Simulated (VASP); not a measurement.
# Al2Ru (I4/mmm) in VASP: a series of runs

Aim: see how the results for Al2Ru move with the level of theory and the settings. Levels: r2SCAN, MS2, r2SCAN+rVV10. Tasks: relaxation of cell and atoms.

Everything below comes from runs of VASP 6.6.1. Logs are shortened: lines on timing, memory, paths and dates and some standing lists are left out, and cuts for length are marked.

## Step 1: The structure

Symmetry: I4/mmm, No. 139, tetragonal system. Conventional cell: a = 3.121 Å, b = 3.121 Å, c = 8.444 Å, α = 90.00°, β = 90.00°, γ = 90.00°. Around Ru (site symmetry 4/mmm) lie 10 Al at 2.58 to 2.88 Å. Al (site symmetry 4mm) has 5 Ru at 2.58 to 2.88 Å and 5 Al at 2.69 Å as nearest neighbours.

The cell comes from a database or a generator and needn't be the stable form of this composition.

## Step 2: Relaxation of cell and atoms, r2SCAN

The input, INCAR:

```
ALGO = Normal
EDIFF = 1E-6
EDIFFG = -0.005
ENCUT = 600
IBRION = 2
ISIF = 3
ISMEAR = 1
LASPH = True
LCHARG = False
LMIXTAU = True
LREAL = False
LWAVE = False
METAGGA = R2SCAN
NELM = 80
NSW = 40
PREC = Accurate
SIGMA = 0.1
```

The input, KPOINTS:

```
k-points
0
Gamma
  12 12 12
```

The input, POSCAR:

```
Al2Ru
1.0
   -1.5604216200      1.5604216200      4.2218055900
    1.5604216200     -1.5604216200      4.2218055900
    1.5604216200      1.5604216200     -4.2218055900
Ru Al
1 2
Direct
    0.0000000000      0.0000000000      0.0000000000
    0.3407978100      0.3407978100      0.0000000000
    0.6592021900      0.6592021900      0.0000000000
```

Potentials or basis: VASP PAW PBE potentials, release 64 (Ru_pv, Al).

The run is started by

```
cat potpaw_PBE.64/Ru_pv/POTCAR potpaw_PBE.64/Al/POTCAR > POTCAR
mpirun -np 1 vasp_std > vasp.out
```

OUTCAR:

```text
EDIFF = 1E-6
   EDIFFG = -0.005
   ENCUT = 600
   IBRION = 2
   ISIF = 3
   ISMEAR = 1
   LASPH = True
   LREAL = False
   METAGGA = R2SCAN
   NELM = 80
   NSW = 40
   PREC = Accurate

 ion  position               nearest neighbor table
   1  0.000  0.000  0.000-   3 2.58   3 2.58   3 2.58   2 2.58   3 2.58   2 2.58   2 2.58   2 2.58
                             2 2.88   3 2.88
   2  0.341  0.341  0.000-   1 2.58   1 2.58   1 2.58   1 2.58   3 2.69   3 2.69   3 2.69   3 2.69
                             3 2.69   1 2.88
   3  0.659  0.659  0.000-   1 2.58   1 2.58   1 2.58   1 2.58   2 2.69   2 2.69   2 2.69   2 2.69
                             2 2.69   1 2.88

  LATTYP: Found a body centered tetragonal cell.
 ALAT       =     3.1208432400
 C/A-ratio  =     2.7055544065

  Lattice vectors:

 A1 = (  -1.5604216200,   1.5604216200,   4.2218055900)
 A2 = (   1.5604216200,  -1.5604216200,   4.2218055900)
 A3 = (   1.5604216200,   1.5604216200,  -4.2218055900)

Analysis of symmetry for initial positions (statically):
=====================================================================
 Subroutine PRICEL returns:
 Original cell was already a primitive cell.

 Routine SETGRP: Setting up the symmetry group for a
 body centered tetragonal supercell.

 Subroutine GETGRP returns: Found 16 space group operations
 (whereof 16 operations were pure point group operations)
 out of a pool of 16 trial point group operations.

The static configuration has the point symmetry D_4h.

Analysis of symmetry for dynamics (positions and initial velocities):
=====================================================================
 Subroutine PRICEL returns:
 Original cell was already a primitive cell.

 Routine SETGRP: Setting up the symmetry group for a
 body centered tetragonal supercell.

 Subroutine GETGRP returns: Found 16 space group operations
 (whereof 16 operations were pure point group operations)
 out of a pool of 16 trial point group operations.

The dynamic configuration has the point symmetry D_4h.

 Subroutine INISYM returns: Found 16 space group operations
 (whereof 16 operations are pure point group operations),
 and found     1 'primitive' translations

----------------------------------------------------------------------------------------

                                     Primitive cell

  volume of cell :      41.1190

  direct lattice vectors                    reciprocal lattice vectors
    -1.560421620  1.560421620  4.221805590     0.000000000  0.320426219  0.118432739
     1.560421620 -1.560421620  4.221805590     0.320426219  0.000000000  0.118432739
     1.560421620  1.560421620 -4.221805590     0.320426219  0.320426219  0.000000000

  length of vectors
     4.763766756  4.763766756  4.763766756     0.341612757  0.341612757  0.453151105

  position of ions in fractional coordinates (direct lattice)
     0.000000000  0.000000000  0.000000000
     0.340797810  0.340797810  0.000000000
     0.659202190  0.659202190  0.000000000

  ion indices of the primitive-cell ions
   primitive index   ion index
                 1           1
                 2           2
                 3           3

----------------------------------------------------------------------------------------

 KPOINTS: k-points

Automatic generation of k-mesh.
 Grid dimensions read from file:
 generate k-points for:   12   12   12

 Generating k-lattice:

  Cartesian coordinates                     Fractional coordinates (reciprocal lattice)
     0.000000000  0.026702185  0.009869395     0.083333333  0.000000000  0.000000000
     0.026702185  0.000000000  0.009869395     0.000000000  0.083333333  0.000000000
     0.026702185  0.026702185  0.000000000     0.000000000  0.000000000  0.083333333

  Length of vectors
     0.028467730  0.028467730  0.037762592

  Shift w.r.t. Gamma in fractional coordinates (k-lattice)
     0.000000000  0.000000000  0.000000000

 Subroutine IBZKPT returns following result:
 ===========================================

 Found    163 irreducible k-points:

 Following reciprocal coordinates:
            Coordinates               Weight
  0.000000  0.000000  0.000000      1.000000
  0.083333  0.000000 -0.000000      8.000000
  0.166667  0.000000 -0.000000      8.000000
  0.250000  0.000000 -0.000000      8.000000
  0.333333  0.000000 -0.000000      8.000000
  0.416667  0.000000 -0.000000      8.000000
[... 16 lines left out ...]
  0.500000  0.166667 -0.000000     16.000000
 -0.416667  0.166667  0.000000     16.000000
 [... further k-points ...]
   k-points           NKPTS =    163   k-points in BZ     NKDIM =    163   number of bands    NBANDS=     14
   number of dos      NEDOS =    301   number of ions     NIONS =      3
   total plane-waves  NPLWV =  64000
   dimension x,y,z NGX =    40 NGY =   40 NGZ =   40
   dimension x,y,z NGXF=    80 NGYF=   80 NGZF=   80
   ions per type =               1   2
   NGX,Y,Z   is equivalent  to a cutoff of  13.96, 13.96, 13.96 a.u.
   NGXF,Y,Z  is equivalent  to a cutoff of  27.92, 27.92, 27.92 a.u.
 SYSTEM =  unknown system
   PREC   = accura    normal or accurate (medium, high low for compatibility)
   ISTART =      0    job   : 0-new  1-cont  2-samecut
   ICHARG =      2    charge: 1-file 2-atom 10-const
   ISPIN  =      1    spin polarized calculation?
   LNONCOLLINEAR =      F non collinear calculations
   LSORBIT =      F    spin-orbit coupling
   LASPH  =      T    aspherical Exc in radial PAW
   ENCUT  =  600.0 eV  44.10 Ry    6.64 a.u.   9.51  9.51  9.51*2*pi/ulx,y,z
   NELM   =     80;   NELMIN=  2; NELMDL= -5     # of ELM steps
   EDIFF  = 0.1E-05   stopping-criterion for ELM
   LREAL  =      F    real-space projection
   EDIFFG = -.5E-02   stopping-criterion for IOM
   NSW    =     40    number of steps for IOM
   IBRION =      2    ionic relax: 0-MD 1-quasi-New 2-CG
   NFREE  =      1    steps in history (QN), initial steepest desc. (CG)
   ISIF   =      3    stress and relaxation
   ISYM   =      2    0-nonsym 1-usesym 2-fastsym
   POTIM  = 0.5000    time-step for ionic-motion
   TEBEG  =    0.0;   TEEND  =   0.0 temperature during run
   PSTRESS=    0.0 pullay stress
   NELECT =      20.0000    total number of electrons
   NUPDOWN=      -1.0000    fix difference up-down
   EMIN   =  10.00;   EMAX   =-10.00  energy-range for DOS
   EFERMI =   0.00;   METHOD = LEGACY
   ISMEAR =     1;   SIGMA  =   0.10  broadening in eV -4-tet -1-fermi 0-gaus
   EFERMI_NEDOS =   21; number of points for ismear=-14 and -15
   IALGO  =     38    algorithm
   IMIX   =      4    mixing-type and parameters
     AMIX     =   0.40;   BMIX     =  1.00
     AMIX_MAG =   1.60;   BMIX_MAG =  1.00
  volume/ion in A,a.u.               =      13.71        92.49
  Fermi-wavevector in a.u.,A,eV,Ry     =   1.287471  2.432967 22.552766  1.657582
  Thomas-Fermi vector in A             =   2.419483
   LORBIT       =      0    0 simple, 1 ext, 2 COOP (PROOUT), +10 PAW based schemes
   METAGGA = R2SCAN    functional components
   LHFCALC =     F    Hartree Fock is set to
   AEXX    =    0.0000 exact exchange contribution
   IVDW    =     0    specifies the selected vdW correction
   LEPSILON=     F    determine dielectric tensor
   LRPA    =     F    only Hartree local field effects (RPA)
 conjugate gradient relaxation of ions
 non-spin polarized calculation
 Methfessel and Paxton  Order N= 1 SIGMA  =   0.10
  energy-cutoff  :      600.00
  volume of cell :       41.12
 maximum number of plane-waves:      1393
 NGX is ok and might be reduce to    40
   NGX = 19   NGY = 19   NGZ = 19

--------------------------------------- Ionic step        1  -------------------------------------------

 number of electron      20.0000000 magnetization

 Free energy of the ion-electron system (eV)
  ---------------------------------------------------
  ext. energy  EPLUGINS =         0.00000000
  ---------------------------------------------------
  free energy    TOTEN  =       -41.17257910 eV

  energy without entropy =      -41.17291201  energy(sigma->0) =      -41.17269007

------------------------ aborting loop because EDIFF is reached ----------------------------------------

  FORCE on cell =-STRESS in cart. coord.  units (eV):
  Direction    XX          YY          ZZ          XY          YZ          ZX
  --------------------------------------------------------------------------------------
  -------------------------------------------------------------------------------------
  Total       -0.0137325     -0.0137325     -0.0743315      0.0000000     -0.0000000      0.0000000
  in kB       -0.5350805     -0.5350805     -2.8962846      0.0000000     -0.0000000      0.0000000
  external PRESSURE =      -1.3221486 kB  Pullay stress =       0.0000000 kB
[... 244 lines left out ...]
  energy  without entropy=      -41.1729400019  energy(sigma->0) =      -41.17271119

--------------------------------------- Ionic step        8  -------------------------------------------

 number of electron      20.0000000 magnetization

 Free energy of the ion-electron system (eV)
  ---------------------------------------------------
  ext. energy  EPLUGINS =         0.00000000
  ---------------------------------------------------
  free energy    TOTEN  =       -41.17259661 eV

  energy without entropy =      -41.17293856  energy(sigma->0) =      -41.17271059

 E-fermi :  10.6804     XC(G=0): -12.8637

 val. band max:       10.6505808347   @ k =   0.5000   0.5000   0.1667
 cond. band min:      10.6886092837   @ k =  -0.2500   0.2500   0.0000
 fundamental gap:      0.0380284491
 Fermi energy:        10.6803578119

 k-point     1 :       0.0000    0.0000    0.0000
  band No.  band energies     occupation
      1     -33.4713      2.00000
      2     -33.4713      2.00000
      3     -33.3890      2.00000
      4      -0.9844      2.00000
      5       4.8352      2.00000
      6       6.6569      2.00000
      7       8.4122      2.00000
      8       8.4122      2.00000
      9       8.5205      2.00000
     10       9.4420      2.00000
     11      13.1396      0.00000
     12      15.3388      0.00000
     13      17.0460      0.00000
     14      17.0460      0.00000
[... 375 lines left out ...]
 k-point    24 :      -0.4167    0.1667    0.0000
  band No.  band energies     occupation
      1     -33.6038      2.00000
      2     -33.4948      2.00000
      3     -33.3717      2.00000
      4       2.3341      2.00000
      5       4.7082      2.00000
      6       6.2039      2.00000
      7       6.7521      2.00000
      8       7.6765      2.00000
      9       8.3634      2.00000
     10       9.4532      2.00000
     11      11.7388     -0.00000
     12      13.7342      0.00000
     13      15.1854      0.00000
     14      15.5662      0.00000

 [... further k-points ...]

------------------------ aborting loop because EDIFF is reached ----------------------------------------

  FORCE on cell =-STRESS in cart. coord.  units (eV):
  Direction    XX          YY          ZZ          XY          YZ          ZX
  --------------------------------------------------------------------------------------
  -------------------------------------------------------------------------------------
  Total        0.0041729      0.0041729      0.0029366      0.0000000      0.0000000      0.0000000
  in kB        0.1626061      0.1626061      0.1144317      0.0000000      0.0000000      0.0000000
  external PRESSURE =       0.1465480 kB  Pullay stress =       0.0000000 kB
[... 18 lines left out ...]
  FREE ENERGIE OF THE ION-ELECTRON SYSTEM (eV)
  ---------------------------------------------------
  free  energy   TOTEN  =       -41.1725966088 eV

  energy  without entropy=      -41.1729385556  energy(sigma->0) =      -41.17271059

 reached required accuracy - stopping structural energy minimisation
```

Wall time 21 min (1 thread of Intel Xeon 6975P-C (Granite Rapids), shared host); peak memory 0.35 GiB.

Results:

```yaml
Free_energy: -41.1726 eV
Energy_gained_by_relaxing: 0.0 meV/atom
Ionic_steps: 8
Pressure_after_relaxing: 0.0 GPa
Largest_force_after_relaxing: 0.005 eV/Å
Band_gap_on_the_k_mesh: none (metal or under the smearing width)
```

Forces on the atoms (eV/Å):
```
Ru   0.000  0.000  0.000
Al   0.000  0.000 -0.005
Al   0.000  0.000  0.005
```

Final structure:
```
Ru Al
1.0
    -1.56073    1.56073    4.21980
     1.56073   -1.56073    4.21980
     1.56073    1.56073   -4.21980
Ru Al
1 2
Cartesian
  0.0000 0.0000 0.0000
  0.0000 0.0000 2.8763
  0.0000 0.0000 5.5633
```

Levels at points of the mesh, in eV from the Fermi level:
| k point | band 7 | band 8 | band 9 | band 10 | band 11 | band 12 | band 13 | band 14 |
| --- | --- | --- | --- | --- | --- | --- | --- | --- |
| (0.00, 0.00, 0.00) | -2.27 | -2.27 | -2.16 | -1.24 | 2.46 | 4.66 | 6.37 | 6.37 |
| (0.50, 0.00, 0.00) | -3.17 | -3.09 | -2.90 | -1.69 | 0.60 | 3.16 | 5.24 | 7.34 |
| (0.50, 0.50, 0.00) | -3.79 | -3.35 | -1.32 | -0.54 | 0.32 | 1.92 | 1.93 | 4.87 |
| (0.50, 0.50, 0.50) | -2.84 | -1.82 | -1.82 | -1.21 | 3.27 | 3.27 | 6.41 | 6.81 |

Caveat: the PAW data sets were made with another functional, which shifts forces and pressure a little.

## Step 3: Relaxation of cell and atoms, MS2

The input, INCAR:

```
ALGO = Normal ; EDIFF = 1E-7
EDIFFG = -0.02 ; ENCUT = 600
IBRION = 2 ; ISIF = 3
ISMEAR = 1 ; LASPH = T
LCHARG = F ; LMIXTAU = T
LREAL = F ; LWAVE = F
METAGGA = MS2 ; NELM = 60
NSW = 40 ; PREC = Accurate
SIGMA = 0.1
```

KPOINTS is that of step 2.

POSCAR is that of step 2.

Potentials or basis: VASP PAW PBE potentials, release 64 (Ru_pv, Al).

The run is started by

```
cat potpaw_PBE.64/Ru_pv/POTCAR potpaw_PBE.64/Al/POTCAR > POTCAR
mpirun -np 1 vasp_std > vasp.out
```

It took 17 min on 1 thread of Intel Xeon 6975P-C (Granite Rapids), shared host; peak memory 0.35 GiB.

It converged, with:

```yaml
Free_energy: -25.2455 eV
Relaxed_volume: 13.74 Å³/atom
Relaxed_cell: a = 4.769 Å, b = 4.769 Å, c = 4.769 Å, α = 141.77°, β = 141.77°, γ = 55.17°
Space_group_after_relaxing_to_0.05_Å: I4/mmm (No. 139)
Energy_gained_by_relaxing: 0.1 meV/atom
Ionic_steps: 3
Pressure_after_relaxing: 0.0 GPa
Largest_force_after_relaxing: 0.011 eV/Å
Band_gap_on_the_k_mesh: 0.10 eV, indirect (least direct gap 0.79 eV)
```

Forces on the atoms (eV/Å):
```
Ru   0.000  0.000  0.000
Al   0.000  0.000  0.011
Al   0.000  0.000 -0.011
```

Stress tensor (GPa, compression positive):
```
-0.02  0.00  0.00
 0.00 -0.02  0.00
 0.00  0.00  0.11
```

Step by step:
```tsv
step	energy change (eV)	largest force (eV/Å)	pressure (GPa)	volume (Å³)
1	0.0000	0.0035	0.52	41.12
2	0.0002	0.0307	-0.68	41.38
3	-0.0002	0.0107	0.03	41.23
```

Final structure:
```cif
data_structure
_symmetry_space_group_name_H-M 'P 1'
_symmetry_Int_Tables_number 1
_cell_length_a 4.7690
_cell_length_b 4.7690
_cell_length_c 4.7690
_cell_angle_alpha 141.773
_cell_angle_beta 141.773
_cell_angle_gamma 55.171
_cell_volume 41.23
loop_
_atom_site_label
_atom_site_type_symbol
_atom_site_fract_x
_atom_site_fract_y
_atom_site_fract_z
_atom_site_occupancy
Ru1 Ru 0.00000 0.00000 0.00000 1
Al1 Al 0.34079 0.34079 0.00000 1
Al2 Al 0.65921 0.65921 0.00000 1
```

Levels at points of the mesh, in eV from the valence-band top:
| k point | band 7 | band 8 | band 9 | band 10 | band 11 | band 12 | band 13 | band 14 |
| --- | --- | --- | --- | --- | --- | --- | --- | --- |
| (0.00, 0.00, 0.00) | -2.22 | -2.22 | -2.14 | -1.30 | 2.46 | 4.53 | 6.08 | 6.08 |
| (0.50, 0.00, 0.00) | -3.01 | -2.90 | -2.86 | -1.68 | 0.69 | 2.98 | 5.03 | 7.02 |
| (0.50, 0.50, 0.00) | -3.61 | -3.19 | -1.44 | -0.48 | 0.47 | 1.81 | 1.86 | 4.66 |
| (0.50, 0.50, 0.50) | -2.65 | -1.81 | -1.81 | -1.28 | 3.14 | 3.14 | 6.21 | 6.43 |

Caveat: the PAW data sets were made with another functional, which shifts forces and pressure a little.

(Continued in part 2 of 2.)
